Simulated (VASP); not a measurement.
# Mo4P3 in VASP: notebook

Aim: see how the results for Mo4P3 move with the level of theory and the settings. Levels: PBE+D3, revPBE+D3(BJ). Tasks: relaxation of the atoms, single point.

Everything below comes from runs of VASP 6.6.1. Logs are shortened: lines on timing, memory, paths and dates and some standing lists are left out, and cuts for length are marked.

### 1 The undisturbed slab

The cell holds a slab with vacuum, 7 atoms: a = 3.223 Å, b = 3.223 Å, c = 24.573 Å, α = 90.00°, β = 90.00°, γ = 120.00°.

### 2 Relaxation of the atoms, PBE+D3 (the (0 0 1) slab of MoP, cut from the database cell, not relaxed)

Contents of INCAR:

```
ALGO = Normal
DIPOL = 0.5 0.5 0.500
EDIFF = 1E-6
EDIFFG = -0.02
ENCUT = 520
GGA = PE
IBRION = 2
IDIPOL = 3
ISIF = 2
ISMEAR = 0
IVDW = 11
LASPH = T
LCHARG = F
LDIPOL = T
LREAL = F
LWAVE = F
NELM = 100
NSW = 40
PREC = Accurate
SIGMA = 0.05
```

Contents of KPOINTS:

```
k-points
0
Gamma
  10 10 1
```

Contents of POSCAR:

```
Mo4P3
1.0
    3.2230000534      0.0000000000      0.0000000000
   -1.6115000267      2.7911999227      0.0000000000
    0.0000000000      0.0000000000     24.5730000000
Mo P
4 3
Selective dynamics
Direct
    0.0000000000      0.0000000000      0.3052130387  F F F
    0.0000000000      0.0000000000      0.4350710129  F F F
    0.0000000000      0.0000000000      0.5649289871  T T T
    0.0000000000      0.0000000000      0.6947869613  T T T
    0.3333333333      0.6666666666      0.3701420258  F F F
    0.3333333333      0.6666666666      0.5000000000  T T T
    0.3333333333      0.6666666666      0.6298579742  T T T
```

Potentials or basis: VASP PAW PBE potentials, release 64 (Mo_sv, P).

Run with:

```sh
> cat potpaw_PBE.64/Mo_sv/POTCAR potpaw_PBE.64/P/POTCAR > POTCAR
> mpirun -np 1 vasp_std > vasp.out
```

OUTCAR:

```text
EDIFF = 1E-6
   EDIFFG = -0.02
   ENCUT = 520
   GGA = PE
   IBRION = 2
   ISIF = 2
   ISMEAR = 0
   IVDW = 11
   LASPH = T
   LREAL = F
   NELM = 100
   NSW = 40
   PREC = Accurate
 IVDW          = 11

 ion  position               nearest neighbor table
   1  0.000  0.000  0.305-   5 2.45   5 2.45   5 2.45   2 3.19
   2  0.000  0.000  0.435-   6 2.45   5 2.45   6 2.45   6 2.45   5 2.45   5 2.45   3 3.19   1 3.19

   3  0.000  0.000  0.565-   6 2.45   7 2.45   6 2.45   6 2.45   7 2.45   7 2.45   2 3.19   4 3.19

   4  0.000  0.000  0.695-   7 2.45   7 2.45   7 2.45   3 3.19
   5  0.333  0.667  0.370-   1 2.45   2 2.45   1 2.45   1 2.45   2 2.45   2 2.45
   6  0.333  0.667  0.500-   2 2.45   3 2.45   2 2.45   3 2.45   2 2.45   3 2.45
   7  0.333  0.667  0.630-   4 2.45   3 2.45   4 2.45   4 2.45   3 2.45   3 2.45

  LATTYP: Found a hexagonal cell.
 ALAT       =     3.2230000534
 C/A-ratio  =     7.6242629826

  Lattice vectors:

 A1 = (   3.2230000534,   0.0000000000,   0.0000000000)
 A2 = (  -1.6115000267,   2.7911999227,   0.0000000000)
 A3 = (   0.0000000000,   0.0000000000,  24.5730000000)

Analysis of symmetry for initial positions (statically):
=====================================================================
 Subroutine PRICEL returns:
 Original cell was already a primitive cell.

 Routine SETGRP: Setting up the symmetry group for a
 hexagonal supercell.

 Subroutine GETGRP returns: Found 12 space group operations
 (whereof 12 operations were pure point group operations)
 out of a pool of 24 trial point group operations.

The static configuration has the point symmetry D_3h.

Analysis of symmetry for dynamics (positions and initial velocities):
=====================================================================
 Subroutine PRICEL returns:
 Original cell was already a primitive cell.

 Routine SETGRP: Setting up the symmetry group for a
 hexagonal supercell.

 Subroutine GETGRP returns: Found 12 space group operations
 (whereof 12 operations were pure point group operations)
 out of a pool of 24 trial point group operations.

The dynamic configuration has the point symmetry D_3h.

Analysis of constrained symmetry for selective dynamics:
=====================================================================
 Subroutine PRICEL returns:
 Original cell was already a primitive cell.

 Routine SETGRP: Setting up the symmetry group for a
 hexagonal supercell.

 Subroutine GETGRP returns: Found  6 space group operations
 (whereof  6 operations were pure point group operations)
 out of a pool of 24 trial point group operations.

The constrained configuration has the point symmetry C_3v.

 Subroutine INISYM returns: Found  6 space group operations
 (whereof  6 operations are pure point group operations),
 and found     1 'primitive' translations

----------------------------------------------------------------------------------------

                                     Primitive cell

  volume of cell :     221.0596

  direct lattice vectors                    reciprocal lattice vectors
     3.223000053  0.000000000  0.000000000     0.310269930  0.179134427  0.000000000
    -1.611500027  2.791199923  0.000000000     0.000000000  0.358268855  0.000000000
     0.000000000  0.000000000 24.573000000     0.000000000  0.000000000  0.040695072

  length of vectors
     3.223000053  3.223000053 24.573000000     0.358268855  0.358268855  0.040695072

  position of ions in fractional coordinates (direct lattice)
     0.000000000  0.000000000  0.305213039
     0.000000000  0.000000000  0.435071013
[... 43 lines left out ...]
            Coordinates               Weight
  0.000000  0.000000  0.000000      1.000000
  0.100000  0.000000  0.000000      6.000000
  0.200000  0.000000  0.000000      6.000000
  0.300000  0.000000  0.000000      6.000000
  0.400000  0.000000  0.000000      6.000000
  0.500000  0.000000  0.000000      3.000000
  0.100000  0.100000  0.000000      6.000000
  0.200000  0.100000  0.000000     12.000000
  0.300000  0.100000  0.000000     12.000000
  0.400000  0.100000  0.000000     12.000000
  0.200000  0.200000  0.000000      6.000000
  0.300000  0.200000  0.000000     12.000000
  0.400000  0.200000  0.000000      6.000000
  0.300000  0.300000  0.000000      6.000000
   k-points           NKPTS =     14   k-points in BZ     NKDIM =     14   number of bands    NBANDS=     42
   number of dos      NEDOS =    301   number of ions     NIONS =      7
   total plane-waves  NPLWV = 110592
   dimension x,y,z NGX =    24 NGY =   24 NGZ =  192
   dimension x,y,z NGXF=    48 NGYF=   48 NGZF=  384
   ions per type =               4   3
   NGX,Y,Z   is equivalent  to a cutoff of  12.38, 12.38, 12.99 a.u.
   NGXF,Y,Z  is equivalent  to a cutoff of  24.76, 24.76, 25.98 a.u.
 SYSTEM =  unknown system
   PREC   = accura    normal or accurate (medium, high low for compatibility)
   ISTART =      0    job   : 0-new  1-cont  2-samecut
   ICHARG =      2    charge: 1-file 2-atom 10-const
   ISPIN  =      1    spin polarized calculation?
   LNONCOLLINEAR =      F non collinear calculations
   LSORBIT =      F    spin-orbit coupling
   LASPH  =      T    aspherical Exc in radial PAW
   ENCUT  =  520.0 eV  38.22 Ry    6.18 a.u.   5.99  5.99 45.69*2*pi/ulx,y,z
   NELM   =    100;   NELMIN=  2; NELMDL= -5     # of ELM steps
   EDIFF  = 0.1E-05   stopping-criterion for ELM
   LREAL  =      F    real-space projection
   EDIFFG = -.2E-01   stopping-criterion for IOM
   NSW    =     40    number of steps for IOM
   IBRION =      2    ionic relax: 0-MD 1-quasi-New 2-CG
   NFREE  =      1    steps in history (QN), initial steepest desc. (CG)
   ISIF   =      2    stress and relaxation
   ISYM   =      2    0-nonsym 1-usesym 2-fastsym
   POTIM  = 0.5000    time-step for ionic-motion
   TEBEG  =    0.0;   TEEND  =   0.0 temperature during run
   PSTRESS=    0.0 pullay stress
   NELECT =      71.0000    total number of electrons
   NUPDOWN=      -1.0000    fix difference up-down
   EMIN   =  10.00;   EMAX   =-10.00  energy-range for DOS
   EFERMI =   0.00;   METHOD = LEGACY
   ISMEAR =     0;   SIGMA  =   0.05  broadening in eV -4-tet -1-fermi 0-gaus
   EFERMI_NEDOS =   21; number of points for ismear=-14 and -15
   IALGO  =     38    algorithm
   IMIX   =      4    mixing-type and parameters
     AMIX     =   0.40;   BMIX     =  1.00
     AMIX_MAG =   1.60;   BMIX_MAG =  1.00
  volume/ion in A,a.u.               =      31.58       213.11
  Fermi-wavevector in a.u.,A,eV,Ry     =   1.121135  2.118637 17.101748  1.256943
  Thomas-Fermi vector in A             =   2.257786
   LORBIT       =      0    0 simple, 1 ext, 2 COOP (PROOUT), +10 PAW based schemes
   GGA     = PE    functional components
   LHFCALC =     F    Hartree Fock is set to
   AEXX    =    0.0000 exact exchange contribution
   IVDW    =    11    specifies the selected vdW correction
   LEPSILON=     F    determine dielectric tensor
   LRPA    =     F    only Hartree local field effects (RPA)
 conjugate gradient relaxation of ions
 non-spin polarized calculation
 Gauss-broadening in eV      SIGMA  =   0.05
  energy-cutoff  :      520.00
  volume of cell :      221.06
 maximum number of plane-waves:      6016
 NGX is ok and might be reduce to    24
   NGX = 11   NGY = 11   NGZ = 91

--------------------------------------- Ionic step        1  -------------------------------------------

 number of electron      70.9999996 magnetization

 Free energy of the ion-electron system (eV)
  ---------------------------------------------------
  ext. energy  EPLUGINS =         0.00000000
  ---------------------------------------------------
  free energy    TOTEN  =       -60.06284690 eV

  energy without entropy =      -60.05580948  energy(sigma->0) =      -60.05932819

------------------------ aborting loop because EDIFF is reached ----------------------------------------

 Edisp (eV)   -2.10915

 E8    (eV) :    -1.2493
[... 120 lines left out ...]
  FREE ENERGIE OF THE ION-ELECTRON SYSTEM (eV)
  ---------------------------------------------------
  free  energy   TOTEN  =       -62.3635448243 eV

  energy  without entropy=      -62.3546683361  energy(sigma->0) =      -62.35910658

 dipolmoment           0.000000      0.000000      0.000653 electrons x Angstroem

--------------------------------------- Ionic step        4  -------------------------------------------

 number of electron      70.9999995 magnetization

------------------------ aborting loop because EDIFF is reached ----------------------------------------

 vacuum level on the upper side and lower side of the slab       (xc-potential included)        -0.167        -0.031

 Edisp (eV)   -2.11569

 E8    (eV) :    -1.2553

  FORCE on cell =-STRESS in cart. coord.  units (eV):
  Direction    XX          YY          ZZ          XY          YZ          ZX
  --------------------------------------------------------------------------------------
  -------------------------------------------------------------------------------------
  Total      -7.83857    -7.83857    -3.00693     0.00000     0.00000     0.00000
  in kB     -56.81171   -56.81171   -21.79336     0.00000     0.00000     0.00000
  external pressure =      -45.14 kB  Pullay stress =        0.00 kB
[... 118 lines left out ...]
--------------------------------------- Ionic step        7  -------------------------------------------

 number of electron      70.9999996 magnetization

 dipolmoment           0.000000      0.000000     -0.006572 electrons x Angstroem

 Free energy of the ion-electron system (eV)
  ---------------------------------------------------
  ext. energy  EPLUGINS =         0.00000000
  ---------------------------------------------------
  free energy    TOTEN  =       -60.25185868 eV

  energy without entropy =      -60.24274238  energy(sigma->0) =      -60.24730053

 E-fermi :   3.2744     XC(G=0):  -6.7858

 val. band max:        3.2719610067   @ k =   0.4000   0.1000   0.0000
 cond. band min:       3.2765581131   @ k =   0.3000   0.0000   0.0000
 fundamental gap:      0.0045971064
 Fermi energy:         3.2744392602

 k-point     1 :       0.0000    0.0000    0.0000
  band No.  band energies     occupation
      1     -57.8546      2.00000
      2     -57.8241      2.00000
      3     -57.7028      2.00000
      4     -57.6226      2.00000
      5     -32.2231      2.00000
      6     -32.1041      2.00000
[... 619 lines left out ...]
     41       5.0175      0.00000
     42       5.5973      0.00000

------------------------ aborting loop because EDIFF is reached ----------------------------------------

 vacuum level on the upper side and lower side of the slab       (xc-potential included)        -0.076         0.012

 Edisp (eV)   -2.11625

 E8    (eV) :    -1.2558

  FORCE on cell =-STRESS in cart. coord.  units (eV):
  Direction    XX          YY          ZZ          XY          YZ          ZX
  --------------------------------------------------------------------------------------
  -------------------------------------------------------------------------------------
  Total      -7.80706    -7.80706    -2.92058     0.00000    -0.00000     0.00000
  in kB     -56.58336   -56.58336   -21.16753     0.00000    -0.00000     0.00000
  external pressure =      -44.78 kB  Pullay stress =        0.00 kB
[... 22 lines left out ...]
  FREE ENERGIE OF THE ION-ELECTRON SYSTEM (eV)
  ---------------------------------------------------
  free  energy   TOTEN  =       -62.3681059525 eV

  energy  without entropy=      -62.3589896488  energy(sigma->0) =      -62.36354780

 reached required accuracy - stopping structural energy minimisation

 vacuum level on the upper side and lower side of the slab         7.321         7.434
```

It took 24 min on 1 thread of Intel Xeon Platinum 8175M at 2.50GHz (Skylake/Cascade Lake), shared host; peak memory 0.39 GiB.

Results:

- Free energy: -62.3681 eV
- Energy gained by relaxing: 28.0 meV/atom
- Ionic steps: 7
- Band gap on the k mesh: none (metal or under the smearing width)
- Dispersion energy per atom: -0.302 eV

The path:
| step | energy change (eV) | largest force (eV/Å) | pressure (GPa) |
| --- | --- | --- | --- |
| 1 | 0.0000 | 2.1760 | -5.55 |
| 2 | -0.1865 | 2.1034 | -4.38 |
| 3 | -0.1916 | 2.1116 | -4.60 |
| 4 | -0.1955 | 2.0879 | -4.51 |
| 5 | -0.1959 | 2.0778 | -4.47 |
| 6 | -0.1961 | 2.0668 | -4.48 |
| 7 | -0.1961 | 2.0690 | -4.48 |

Final structure:
```xyz
7
Lattice="3.2230 0.0000 0.0000 -1.6115 2.7912 0.0000 0.0000 0.0000 24.5730" Properties=species:S:1:pos:R:3 pbc="T T T"
Mo    0.0000    0.0000    7.5000
Mo    0.0000    0.0000   10.6910
Mo    0.0000    0.0000   13.8879
Mo    0.0000    0.0000   16.9786
P     0.0000    1.8608    9.0955
P     0.0000    1.8608   12.3030
P     0.0000    1.8608   15.5609
```

### 3 Single point, revPBE+D3(BJ) (the (0 0 1) slab of MoP, cut from the database cell, not relaxed)

Contents of INCAR:

```
ALGO     = Normal         # electronic algorithm
DIPOL    = 0.5 0.5 0.500
EDIFF    = 1E-7           # SCF threshold, eV
ENCUT    = 500            # plane-wave cutoff, eV
GGA      = RE             # functional
IDIPOL   = 3            
ISIF     = 2              # what is computed and relaxed
ISMEAR   = -5             # smearing method
IVDW     = 12             # dispersion correction
LASPH    = True           # aspherical terms in the spheres
LCHARG   = True           # write CHGCAR
LDIPOL   = True         
LELF     = True           # ELF
LREAL    = False          # projectors in reciprocal space
LVACPOTAV= True         
LVHAR    = True         
LWAVE    = False          # write WAVECAR
NELM     = 100            # most SCF steps
PREC     = Accurate       # precision mode
SIGMA    = 0.05           # smearing width, eV
```

KPOINTS is that of step 2.

Contents of POSCAR:

```
Mo4P3
3.223
    1.000000016584     -0.000000000000      0.000000000000
   -0.500000008292      0.866025418164      0.000000000000
    0.000000000000      0.000000000000      7.624263108905
Mo P
4 3
Direct
    0.0000000000      0.0000000000      0.3052130387
    0.0000000000      0.0000000000      0.4350710129
    0.0000000000      0.0000000000      0.5649289871
    0.0000000000      0.0000000000      0.6947869613
    0.3333333333      0.6666666666      0.3701420258
    0.3333333333      0.6666666666      0.5000000000
    0.3333333333      0.6666666666      0.6298579742
```

Potentials or basis: VASP PAW PBE potentials, release 64 (Mo, P).

Run with:

```sh
> cat potpaw_PBE.64/Mo/POTCAR potpaw_PBE.64/P/POTCAR > POTCAR
> mpirun -np 1 vasp_std > vasp.out
```

Wall time 5.3 min (1 thread of Intel Xeon Platinum 8175M at 2.50GHz (Skylake/Cascade Lake), shared host); peak memory 0.34 GiB.

Results (log left out):

- Free energy: -64.3534 eV
- Largest force: 2.136 eV/Å
- Band gap on the k mesh: none (metal or under the smearing width)
- Dispersion energy per atom: -0.994 eV
- Work function of the upper face: 4.07 eV
- Work function of the lower face: 4.07 eV

Forces in eV/Å, atoms in the order of the input:
```
Mo   0.000  0.000  2.136
Mo   0.000  0.000  0.298
Mo   0.000  0.000 -0.298
Mo   0.000  0.000 -2.136
P    0.000  0.000 -2.078
P    0.000  0.000  0.000
P    0.000  0.000  2.078
```

Levels at points of the mesh, in eV from the Fermi level:
```tsv
k point	band 16	band 17	band 18	band 19	band 20	band 21	band 22	band 23
(0.00, 0.00, 0.00)	-0.95	-0.95	-0.67	-0.58	-0.58	-0.37	0.11	0.32
(0.50, 0.00, 0.00)	-1.31	-0.09	0.27	0.30	0.91	0.96	1.22	1.34
```

Caveat: the PAW data sets were made with another functional, which shifts forces and pressure a little; tetrahedron occupations give inexact forces and stress in metals.
